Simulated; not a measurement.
A plane-wave DFT run (scalar-relativistic PAW potentials unless the input names others): input and command.

```yaml
crystal:
  lattice:
    - [-1.5607723491, -2.7033370076, 0.0]
    - [1.5607723491, -2.7033370076, 0.0]
    - [0.0, -2.7033370076, 17.3425287648]
  atoms:
    - { symbol: Ta, position: [0.7764, 0.7764, 0.4472] }
    - { symbol: Ta, position: [-0.0569333333, -0.0569333333, 0.7805333333] }
    - { symbol: Ta, position: [0.6097333333, 0.6097333333, 0.1138666667] }
    - { symbol: Cu, position: [0.3597333333, 0.3597333333, 0.6138666667] }
    - { symbol: Cu, position: [0.5264, 0.5264, 0.9472] }
    - { symbol: Cu, position: [0.1930666667, 0.1930666667, 0.2805333333] }
    - { symbol: "N", position: [0.9736159584, 0.9736159584, 0.0527680833] }
    - { symbol: "N", position: [0.140282625, 0.140282625, 0.3861014166] }
    - { symbol: "N", position: [0.3069492917, 0.3069492917, 0.71943475] }
    - { symbol: "N", position: [0.5791840416, 0.5791840416, 0.8416319167] }
    - { symbol: "N", position: [0.2458507083, 0.2458507083, 0.17496525] }
    - { symbol: "N", position: [0.412517375, 0.412517375, 0.5082985834] }
basis:
  ecutwfc: 420
  ecutrho_ratio: 0
kpoints:
  mp_grid: { grid: [12, 12, 2] }
hamiltonian:
  xc: pbesol
scf:
  occupations: { method: gaussian, width: 0.03 }
  max_iter: 80
output:
  forces: true
  eigenvalues: true
  stress: true
```

```bash
dft run input.yaml --threads 2 --pin off --max-ram 5120MiB --backend cpu --events-out ev --progress --plain --runs-dir out
```

**Question.** What will the program do with this input?

**Answer.** The program refuses it, because of a density cutoff too low for products of the waves, which reach up to 4 times the waves' cutoff (basis.ecutrho_ratio: not typed → 0). Without that key it is accepted.

Abridged log:
```
Error: invalid value for `basis.ecutrho_ratio`: must be in [1, 1024]; got 0
```